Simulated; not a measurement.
## Ti under changes of volume

One of the cells (17.636 Å³/atom); the others are scaled copies at fixed shape and fractional positions:

```xyz
2
Lattice="2.9500 0.0000 0.0000 -1.4750 2.5548 0.0000 0.0000 0.0000 4.6800" Properties=species:S:1:pos:R:3 pbc="T T T"
Ti    1.4750    0.8516    3.5100
Ti    0.0000    1.7032    1.1700
```

| Quantity | Value |
| --- | --- |
| Program | unnamed code |
| Functional | r2SCAN |
| Potentials or basis | all-electron LAPW, scalar-relativistic |
| Cutoff | 220 eV (chosen from the basis error) |
| Basis error allowed | 0.001 eV/atom |
| k mesh | 10 × 10 × 6 |
| Occupations | fermi-dirac, width 0.05 eV |
| Spin | no spin polarisation |

```csv
volume (Å³/atom),energy over the lowest point (meV/atom),pressure (GPa)
16.577,?,?
16.930,3.27,2.8
17.283,0.00,0.2
17.636,2.12,-2.1
17.988,9.10,-4.2
18.341,20.53,-6.1
18.694,35.97,-7.8
```

Task: What does the run at 16.577 Å³/atom give?

Result: Energy over the lowest point 12.39 meV/atom; pressure 5.5 GPa.

Worked out: A Birch-Murnaghan fit of order 3 (a polynomial in V^(-2/3)) to the other rows has its minimum at 17.32 Å³/atom with B0 = V·E''(V) = 119 GPa and B' = 3.8 at fixed shape and positions, which overstates the stiffness. It gives 12.50 meV/atom at 16.577 Å³/atom, against the run's 12.39, and -dE/dV = 5.6 GPa, against 5.5.

Energies are extrapolated to zero smearing.

Cost: 7 timed runs behind this (r2SCAN single point; inputs of 2 atoms) took 8.8 to 9.6 s of wall time each (median 9.6 s), on one thread of Arm Neoverse V2. Launch command: `dft run input.yaml --threads 1 --pin off --max-ram 3072MiB --backend cpu --events-out ev --progress --plain --runs-dir out`. The hosts were shared with other jobs. The program was a development build.
